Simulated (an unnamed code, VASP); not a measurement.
# Al3Cu in VASP and in the unnamed code

The input INCAR:

```
SYSTEM = Al3Cu
  ALGO = Normal
  EDIFF = 1E-7
  ENCUT = 520
  GGA = PS
  ISIF = 2
  ISMEAR = -1
  LASPH = .TRUE.
  LCHARG = .FALSE.
  LREAL = .FALSE.
  LWAVE = .FALSE.
  NBANDS = 18
  NELM = 60
  PREC = Accurate
  SIGMA = 0.05
```

The input KPOINTS:

```
k-points
0
G
  10 10 4
  0 0 0
```

The input POSCAR:

```
Al3Cu
1.0
    2.8149675884      0.0000000000      0.0000000000
    0.0000000000      2.8149675884      0.0000000000
    0.0000000000      0.0000000000      7.6122753195
Cu Al
1 3
Direct
    0.0000000000      0.0000000000      0.0000000000
    0.5000000000      0.5000000000      0.7738844900
    0.5000000000      0.5000000000      0.2261155100
    0.0000000000      0.0000000000      0.5000000000
```

File input.yaml:

```yaml
crystal:
  lattice:
    - [2.8149675884, 0.0, 0.0]
    - [0.0, 2.8149675884, 0.0]
    - [0.0, 0.0, 7.6122753195]
  atoms:
    - { symbol: Cu, position: [0.0, 0.0, 0.0] }
    - { symbol: Al, position: [0.5, 0.5, 0.77388449] }
    - { symbol: Al, position: [0.5, 0.5, 0.22611551] }
    - { symbol: Al, position: [0.0, 0.0, 0.5] }
kpoints:
  mp_grid: { grid: [10, 10, 4] }
scf:
  occupations: { method: fermi_dirac, width: 0.05 }
hamiltonian:
  xc: pbesol
  pseudopotentials: { kind: all_electron, lapw: { basis_error: 0.001 } }
output:
  forces: true
  stress: true
  eigenvalues: true
```

Change from the starting cell: volume scaled by 1.04.

Alike in both runs: task single point; functional PBEsol; k mesh 10 × 10 × 4; occupations fermi-dirac, width 0.05 eV; no spin polarisation.

```csv
,VASP,unnamed code
version,VASP 6.6.1,unnamed code
potentials or method,"VASP PAW PBE potentials, release 64 (Cu, Al)","all-electron LAPW, scalar-relativistic"
plane-wave cutoff (eV),520,see its input
```

VASP gave:

- gap on the k mesh at the Fermi level (eV): none
- pressure (GPa): -2.6
- largest component of the traceless stress (GPa): 0.65
- rms of the force components (eV/Å): 0.098

**Question.** Estimate the unnamed code's values.

**Answer.** gap on the k mesh at the Fermi level (eV): none; pressure (GPa): -2.8; largest component of the traceless stress (GPa): 0.65; rms of the force components (eV/Å): 0.106.

Atom by atom the forces differ by 0.008 eV/Å (rms over components). A gap of «none» marks a metal or a gap that the smearing closes. The unnamed code ran all-electron here, so the differences hold the error of VASP's frozen core and of both bases.

Caveats: the PAW data sets were made with another functional, which shifts forces and pressure a little (VASP).

Time and hardware:

|  | VASP | unnamed code |
| --- | --- | --- |
| wall time | not given | 19 s |
| run on | 1 core | 2 threads |
| processor | Intel Xeon 6975P-C (Granite Rapids) | Arm Neoverse V1 |
| launch command | `mpirun -np 1 vasp_std > vasp.out` | `dft run input.yaml --threads 2 --pin off --max-ram 8192MiB --backend cpu --events-out ev --progress --plain --runs-dir out` |

Each time is that of a single run on a host shared with other jobs, which can slow it. A time includes anything else that the run computed. The unnamed code was a development build. These times show the scale of the cost.
